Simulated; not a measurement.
BaAs2Ru2:

```
Ba Ru As
1.0
    -2.08560    2.08560    6.21246
     2.08560   -2.08560    6.21246
     2.08560    2.08560   -6.21246
Ba Ru As
1 2 2
Direct
  0.00000 0.00000 0.00000
  0.25000 0.75000 0.50000
  0.75000 0.25000 0.50000
  0.34863 0.34863 0.00000
  0.65137 0.65137 0.00000
```

The cell is a database's computed one.

Base run:

```yaml
Program: an electronic-structure code
Functional: r2SCAN
Potentials_or_basis: built-in PAW
Cutoff: "500 eV (not typed: the program's choice for these potentials)"
k_mesh: 9 × 9 × 9
Occupations: fermi-dirac, width 0.05 eV
Spin: no spin polarisation
```

Its results: band gap on the k mesh none (metal or under the smearing width); pressure -0.5 GPa.

Q: The run is repeated on the same cell with these changes: functional from r2SCAN to LDA; cutoff from 500 eV (not typed: the program's choice for these potentials) to 420 eV (not typed: the program's choice for these potentials). What comes out?

A: Band gap on the k mesh none (metal or under the smearing width); pressure -5.7 GPa.

Caveats: the PAW data sets come from PBE, with cores solved anew for the run's functional, which leaves a small shift of forces and pressure; the density of states is complete only up to the lowest level of the last band computed.

Timing: of two timed runs behind this (inputs of 5 atoms), the shorter took 23 s of wall time and the longer 47 s, on 2 threads of Intel Xeon Platinum 8488C (Sapphire Rapids). Launch command: `dft run input.yaml --threads 2 --pin off --max-ram 5632MiB --backend cpu --events-out ev --progress --plain --runs-dir out`. The hosts were shared with other jobs. The program was a development build.
